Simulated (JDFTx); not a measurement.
# CaCl2 (P4_2/mnm) in JDFTx: reference runs

Aim: a first look at CaCl2 with PBEsol, on the cell as given and on a disturbed one.

All numbers are computed with JDFTx 1.7.0 (patched build); they aren't measurements. Logs are shortened: lines on timing, memory, paths and dates and some standing lists are left out, and cuts for length are marked. The log counts tension as positive stress, the text compression.

## Step 1: The structure

Symmetry: P4_2/mnm, No. 136, tetragonal system. The conventional cell has a = 6.405 Å, b = 6.405 Å, c = 4.184 Å, α = 90.00°, β = 90.00°, γ = 90.00°. Ca (site symmetry mmm) is surrounded by 6 Cl at 2.75 Å. Cl (site symmetry m2m) has 3 Ca at 2.75 Å as nearest neighbours.

The cell comes from a database or a generator and needn't be the stable form of this composition.

## Step 2: Single point, PBEsol

Input file CaCl2.in:

```
lattice \
   12.1041464334     0.0000000000     0.0000000000 \
    0.0000000000    12.1041464334     0.0000000000 \
    0.0000000000     0.0000000000     7.9072291168
coords-type Lattice
ion Ca     0.0000000000     0.0000000000     0.0000000000 1
ion Ca     0.5000000000     0.5000000000     0.5000000000 1
ion Cl     0.1967961300     0.8032038700     0.5000000000 1
ion Cl     0.3032038700     0.3032038700     0.0000000000 1
ion Cl     0.8032038700     0.1967961300     0.5000000000 1
ion Cl     0.6967961300     0.6967961300     0.0000000000 1

ion-species pseudo/Ca.upf
ion-species pseudo/Cl.upf
elec-cutoff 34 272
elec-ex-corr gga-PBEsol
kpoint-folding 4 4 7
elec-smearing Fermi 0.0018374661
elec-n-bands 32
electronic-SCF nIterations 100 energyDiffThreshold 1e-09
electronic-minimize nIterations 30 energyDiffThreshold 1e-7
converge-empty-states yes
forces-output-coords Cartesian

dump-name run.$VAR
dump End Ecomponents EigStats BandEigs Kpoints Forces Stress
```

Potentials or basis: PseudoDojo-SR-PBEsol-0.4.1-standard with smoothed tails.

On the command line:

```bash
> jdftx -c 1 -i CaCl2.in -o CaCl2.out
```

Log:

```text
*************** JDFTx 1.7.0 (patched build) ***************

Input parsed successfully to the following command list (including defaults):
[... the input with its defaults ...]

---------- Setting up symmetries ----------

Found 16 point-group symmetries of the bravais lattice
Found 16 space-group symmetries with basis
Applied RMS atom displacement 1.37154e-16 bohrs to make symmetries exact.

---------- Initializing the Grid ----------
R =
[      12.1041            0            0  ]
[            0      12.1041            0  ]
[            0            0      7.90723  ]
unit cell volume = 1158.49
G =
[   0.519094          0          0  ]
[          0   0.519094          0  ]
[          0          0   0.794613  ]
Minimum fftbox size, Smin = [  92  92  60  ]
Chosen fftbox size, S = [  96  96  60  ]

---------- Initializing tighter grid for wavefunction operations ----------
R =
[      12.1041            0            0  ]
[            0      12.1041            0  ]
[            0            0      7.90723  ]
unit cell volume = 1158.49
G =
[   0.519094          0          0  ]
[          0   0.519094          0  ]
[          0          0   0.794613  ]
Minimum fftbox size, Smin = [  64  64  44  ]
Chosen fftbox size, S = [  64  64  48  ]

---------- Exchange Correlation functional ----------
Initalized PBEsol GGA exchange.
Initalized PBEsol GGA correlation.

---------- Setting up pseudopotentials ----------
Width of ionic core gaussian charges (only for fluid interactions / plotting) set to 0

Reading pseudopotential file 'pseudo/Ca.upf':
  'Ca' pseudopotential, 'PBESOL' functional
  Generated using ONCVPSP code by D. R. Hamann
  10 valence electrons, 3 orbitals, 6 projectors, 1001 radial grid points, with lMax = 2
    3S    l: 0   occupation:  2.0   eigenvalue: -1.725673
    3P    l: 1   occupation:  6.0   eigenvalue: -1.027123
    4S    l: 0   occupation:  2.0   eigenvalue: -0.138355
  Core radius for overlap checks: 1.78 bohrs.

Reading pseudopotential file 'pseudo/Cl.upf':
  'Cl' pseudopotential, 'PBESOL' functional
  Generated using ONCVPSP code by D. R. Hamann
  7 valence electrons, 2 orbitals, 6 projectors, 1001 radial grid points, with lMax = 2
    3S    l: 0   occupation:  2.0   eigenvalue: -0.757712
    3P    l: 1   occupation:  5.0   eigenvalue: -0.314633
  Core radius for overlap checks: 1.71 bohrs.

Initialized 2 species with 6 total atoms.

Folded 1 k-points by 4x4x7 to 112 k-points.

---------- Setting up k-points, bands, fillings ----------
Reduced to 24 k-points under symmetry.
Computing the number of bands and number of electrons
[... 23 lines left out ...]
	FillingsUpdate:  mu: +0.169967827  nElectrons: 48.000000
LCAOMinimize: Iter:   5  F: -134.0936690414596626  |grad|_K:  8.847e-09  alpha:  8.140e-01  linmin: -6.010e-03  cgtest:  2.105e-02
LCAOMinimize: Converged (|Delta F|<1.000000e-06 for 2 iters).

-------- Electronic minimization -----------
Will mix electronic density at each iteration.
	FillingsUpdate:  mu: +0.169967827  nElectrons: 48.000000
	FillingsUpdate:  mu: +0.166198490  nElectrons: 48.000000
SCF: Cycle:  0   F: -134.220790718573539   dF: -1.271e-01   |Residual|: 2.636e-01   |deigs|: 1.152e-01
	FillingsUpdate:  mu: +0.128702060  nElectrons: 48.000000
SCF: Cycle:  1   F: -134.321468502344743   dF: -1.007e-01   |Residual|: 9.041e-02   |deigs|: 3.537e-02
	FillingsUpdate:  mu: +0.100000000  nElectrons: 48.000000
SCF: Cycle:  2   F: -134.342525502001763   dF: -2.106e-02   |Residual|: 2.967e-02   |deigs|: 1.873e-02
	FillingsUpdate:  mu: +0.100000000  nElectrons: 48.000000
SCF: Cycle:  3   F: -134.345279495262560   dF: -2.754e-03   |Residual|: 1.235e-02   |deigs|: 8.307e-03
	FillingsUpdate:  mu: +0.100000000  nElectrons: 48.000000
SCF: Cycle:  4   F: -134.346352206256910   dF: -1.073e-03   |Residual|: 6.464e-03   |deigs|: 4.992e-03
	FillingsUpdate:  mu: +0.100000000  nElectrons: 48.000000
SCF: Cycle:  5   F: -134.346693120036093   dF: -3.409e-04   |Residual|: 2.528e-03   |deigs|: 1.978e-03
	FillingsUpdate:  mu: +0.100000000  nElectrons: 48.000000
SCF: Cycle:  6   F: -134.346829262748997   dF: -1.361e-04   |Residual|: 2.324e-03   |deigs|: 1.461e-03
	FillingsUpdate:  mu: +0.100000000  nElectrons: 48.000000
SCF: Cycle:  7   F: -134.346892889856576   dF: -6.363e-05   |Residual|: 1.103e-03   |deigs|: 1.357e-03
[... 33 lines left out ...]
SCF: Cycle: 24   F: -134.346935754306656   dF: +6.629e-08   |Residual|: 2.714e-04   |deigs|: 2.646e-04
	FillingsUpdate:  mu: +0.100000000  nElectrons: 48.000000
SCF: Cycle: 25   F: -134.346935885444367   dF: -1.311e-07   |Residual|: 1.577e-05   |deigs|: 1.536e-04
	FillingsUpdate:  mu: +0.100000000  nElectrons: 48.000000
SCF: Cycle: 26   F: -134.346935871885023   dF: +1.356e-08   |Residual|: 1.050e-04   |deigs|: 1.183e-04
	FillingsUpdate:  mu: +0.100000000  nElectrons: 48.000000
SCF: Cycle: 27   F: -134.346935890038935   dF: -1.815e-08   |Residual|: 3.036e-05   |deigs|: 1.241e-04
	FillingsUpdate:  mu: +0.100000000  nElectrons: 48.000000
SCF: Cycle: 28   F: -134.346935891010787   dF: -9.719e-10   |Residual|: 2.585e-05   |deigs|: 1.032e-04
	FillingsUpdate:  mu: +0.100000000  nElectrons: 48.000000
SCF: Cycle: 29   F: -134.346935892212713   dF: -1.202e-09   |Residual|: 8.524e-06   |deigs|: 1.077e-04
	FillingsUpdate:  mu: +0.100000000  nElectrons: 48.000000
SCF: Cycle: 30   F: -134.346935892345840   dF: -1.331e-10   |Residual|: 9.073e-06   |deigs|: 9.399e-05
	FillingsUpdate:  mu: +0.100000000  nElectrons: 48.000000
SCF: Cycle: 31   F: -134.346935892554939   dF: -2.091e-10   |Residual|: 7.642e-06   |deigs|: 1.113e-04
SCF: Converged (|Delta E|<1.000000e-09 for 2 iters).

Setting wave functions to eigenvectors of Hamiltonian
Converging empty states (this may take a while):
EmptyStates: None of the convergence criteria satisfied.
|deigs|: 1.129e-03

# Stress tensor in Cartesian coordinates [Eh/a0^3]:
[  3.42208e-05            0            0  ]
[            0  3.42208e-05            0  ]
[            0            0  4.43423e-05  ]

# Ionic positions in lattice coordinates:
ion Ca   0.000000000000000   0.000000000000000   0.000000000000000 1
ion Ca   0.500000000000000   0.500000000000000   0.500000000000000 1
ion Cl   0.196796130000000   0.803203870000000   0.500000000000000 1
ion Cl   0.303203870000000   0.303203870000000   0.000000000000000 1
ion Cl   0.803203870000000   0.196796130000000   0.500000000000000 1
ion Cl   0.696796130000000   0.696796130000000   0.000000000000000 1

# Forces in Cartesian coordinates:
force Ca  -0.000000000000000   0.000000000000000  -0.000000000000000 1
force Ca   0.000000000000000  -0.000000000000000   0.000000000000000 1
force Cl  -0.000749037498371   0.000749037498371   0.000000000000000 1
force Cl   0.000749037498371   0.000749037498371   0.000000000000000 1
force Cl   0.000749037498371  -0.000749037498371   0.000000000000000 1
force Cl  -0.000749037498371  -0.000749037498371   0.000000000000000 1

# Energy components:
   Eewald =      -90.4307422863914496
       EH =       33.8619972381291845
     Eloc =     -118.4489137658506621
      Enl =       15.4037242527676543
      Exc =      -32.3772819104259071
 Exc_core =        8.9013991945256716
       KE =       48.7428813846909534
-------------------------------------
     Etot =     -134.3469358925545407
       TS =        0.0000000000004022
-------------------------------------
        F =     -134.3469358925549386

IonicMinimize: Iter:   0  F: -134.346935892554939  |grad|_K:  4.994e-04
IonicMinimize: None of the convergence criteria satisfied after 0 iterations.

#--- Lowdin population analysis ---
# oxidation-state Ca +1.616 +1.616
# oxidation-state Cl -0.697 -0.697 -0.697 -0.697

Dumping 'run.eigStats' ...
	eMin: -1.349588 at state 0 ( [ +0.000000 +0.000000 +0.000000 ] spin 0 )
	HOMO: +0.058915 at state 0 ( [ +0.000000 +0.000000 +0.000000 ] spin 0 )
	mu  : +0.100000
	LUMO: +0.251206 at state 0 ( [ +0.000000 +0.000000 +0.000000 ] spin 0 )
	eMax: +0.331124 at state 23 ( [ +0.500000 +0.500000 +0.428571 ] spin 0 )
	HOMO-LUMO gap: +0.192291
	Optical gap  : +0.192291 at state 0 ( [ +0.000000 +0.000000 +0.000000 ] spin 0 )
WARNING: the last solve of the electrons (or of bands or displaced states from it) ended unconverged.
Done!
[note: mu as printed may lie anywhere between the filled and the empty levels]
```

Wall time 8 min (1 thread of Intel Xeon 6975P-C (Granite Rapids), shared host); peak memory 0.67 GiB.

What came out:

```
Free energy            : -3655.7664 eV
Pressure               : -1.1 GPa
Largest force          : 0.054 eV/Å
Band gap on the k mesh : 5.23 eV, direct
Loewdin charges        : Ca +1.62; Cl -0.70 e
```

Forces in eV/Å, atoms in the order of the input:
```
Ca   0.000  0.000  0.000
Ca   0.000  0.000  0.000
Cl  -0.039  0.039  0.000
Cl   0.039  0.039  0.000
Cl   0.039 -0.039  0.000
Cl  -0.039 -0.039  0.000
```

Stress tensor (GPa, compression positive):
```
-1.01  0.00  0.00
 0.00 -1.01  0.00
 0.00  0.00 -1.30
```

Levels at points of the mesh, in eV from the valence-band top:
| k point | band 20 | band 21 | band 22 | band 23 | band 24 | band 25 | band 26 | band 27 | band 28 | band 29 |
| --- | --- | --- | --- | --- | --- | --- | --- | --- | --- | --- |
| (0.00, 0.00, 0.00) | -1.22 | -0.51 | -0.26 | -0.26 | 0.00 | 5.23 | 5.35 | 5.77 | 6.20 | 6.20 |
| (0.00, 0.50, 0.00) | -1.16 | -0.83 | -0.83 | -0.32 | -0.32 | 5.66 | 5.66 | 6.48 | 6.49 | 6.50 |
| (0.50, 0.50, 0.00) | -0.86 | -0.67 | -0.67 | -0.64 | -0.64 | 5.53 | 5.53 | 6.25 | 6.25 | 6.69 |

Caveat: the atomic charges don't sum to the cell's charge; the empty levels aren't tightly converged; an odd mesh through Γ misses points on the zone boundary, where band edges often lie.

## Step 3: Single point, PBEsol (atoms moved at random, drawn with an rms of 0.05 Å)

CaCl2.in, as its differences from that of step 2:

```diff
@@ -5,8 +5,8 @@
 coords-type Lattice
-ion Ca     0.0000000000     0.0000000000     0.0000000000 1
-ion Ca     0.5000000000     0.5000000000     0.5000000000 1
-ion Cl     0.1967961300     0.8032038700     0.5000000000 1
-ion Cl     0.3032038700     0.3032038700     0.0000000000 1
-ion Cl     0.8032038700     0.1967961300     0.5000000000 1
-ion Cl     0.6967961300     0.6967961300     0.0000000000 1
+ion Ca     0.0057160000     0.0079290000     0.0055290000 1
+ion Ca     0.5021340000     0.5013370000     0.4915650000 1
+ion Cl     0.1937990000     0.8049430000     0.4930570000 1
+ion Cl     0.3105340000     0.2975190000     0.0005740000 1
+ion Cl     0.8035930000     0.1986960000     0.4986740000 1
+ion Cl     0.6965770000     0.6917570000    -0.0077380000 1
```

Potentials or basis: PseudoDojo-SR-PBEsol-0.4.1-standard with smoothed tails.

On the command line:

```bash
> jdftx -c 1 -i CaCl2.in -o CaCl2.out
```

Log:

```text
*************** JDFTx 1.7.0 (patched build) ***************

Input parsed successfully to the following command list (including defaults):
[... the input with its defaults ...]

---------- Setting up symmetries ----------

Found 16 point-group symmetries of the bravais lattice
Found 1 space-group symmetries with basis
Applied RMS atom displacement 0 bohrs to make symmetries exact.

---------- Initializing the Grid ----------
R =
[      12.1041            0            0  ]
[            0      12.1041            0  ]
[            0            0      7.90723  ]
unit cell volume = 1158.49
G =
[   0.519094          0          0  ]
[          0   0.519094          0  ]
[          0          0   0.794613  ]
Minimum fftbox size, Smin = [  92  92  60  ]
Chosen fftbox size, S = [  96  96  60  ]

---------- Initializing tighter grid for wavefunction operations ----------
R =
[      12.1041            0            0  ]
[... 164 lines left out ...]
ion Cl   0.696577000000000   0.691757000000000  -0.007738000000000 1

# Forces in Cartesian coordinates:
force Ca  -0.003588748217164  -0.003238165607186  -0.003058806812818 1
force Ca  -0.000768061495355   0.000648473629970   0.001413118561324 1
force Cl   0.000478801353205  -0.000550931869377   0.002130351923501 1
force Cl   0.001032654194325   0.002024953592555  -0.001571279040229 1
force Cl   0.001334649556015  -0.001095100456562   0.000837479651032 1
force Cl   0.001508482823027   0.002214143504680   0.000247905086385 1

# Energy components:
   Eewald =      -90.3568790023317376
       EH =       33.9409834359977793
     Eloc =     -118.6077034185392023
      Enl =       15.4039314408272272
      Exc =      -32.3800597803180352
 Exc_core =        8.9013990368534639
       KE =       48.7519471201831394
-------------------------------------
     Etot =     -134.3463811673273653
       TS =        0.0000000000003875
-------------------------------------
        F =     -134.3463811673277633

IonicMinimize: Iter:   0  F: -134.346381167327763  |grad|_K:  1.816e-03
IonicMinimize: None of the convergence criteria satisfied after 0 iterations.

#--- Lowdin population analysis ---
# oxidation-state Ca +1.617 +1.616
# oxidation-state Cl -0.698 -0.697 -0.697 -0.698

Dumping 'run.eigStats' ...
	eMin: -1.349645 at state 0 ( [ +0.000000 +0.000000 +0.000000 ] spin 0 )
	HOMO: +0.058817 at state 0 ( [ +0.000000 +0.000000 +0.000000 ] spin 0 )
	mu  : +0.100000
	LUMO: +0.251753 at state 0 ( [ +0.000000 +0.000000 +0.000000 ] spin 0 )
	eMax: +0.331227 at state 57 ( [ +0.500000 +0.500000 +0.428571 ] spin 0 )
	HOMO-LUMO gap: +0.192936
	Optical gap  : +0.192936 at state 0 ( [ +0.000000 +0.000000 +0.000000 ] spin 0 )
WARNING: the last solve of the electrons (or of bands or displaced states from it) ended unconverged.
Done!
[note: mu as printed may lie anywhere between the filled and the empty levels]
```

Wall time 18 min (1 thread of Intel Xeon 6975P-C (Granite Rapids), shared host); peak memory 1.4 GiB.

What came out:

| Item | Value |
| --- | --- |
| Free energy | -3655.7513 eV |
| Pressure | -1.0 GPa |
| Largest force | 0.294 eV/Å |
| Band gap on the k mesh | 5.25 eV, direct |
| Loewdin charges | Ca +1.62; Cl -0.70 e |

Forces in eV/Å, atoms in the order of the input:
```
Ca  -0.185 -0.167 -0.157
Ca  -0.039  0.033  0.073
Cl   0.025 -0.028  0.110
Cl   0.053  0.104 -0.081
Cl   0.069 -0.056  0.043
Cl   0.078  0.114  0.013
```

Caveat: the atomic charges don't sum to the cell's charge; the empty levels aren't tightly converged; an odd mesh through Γ misses points on the zone boundary, where band edges often lie.
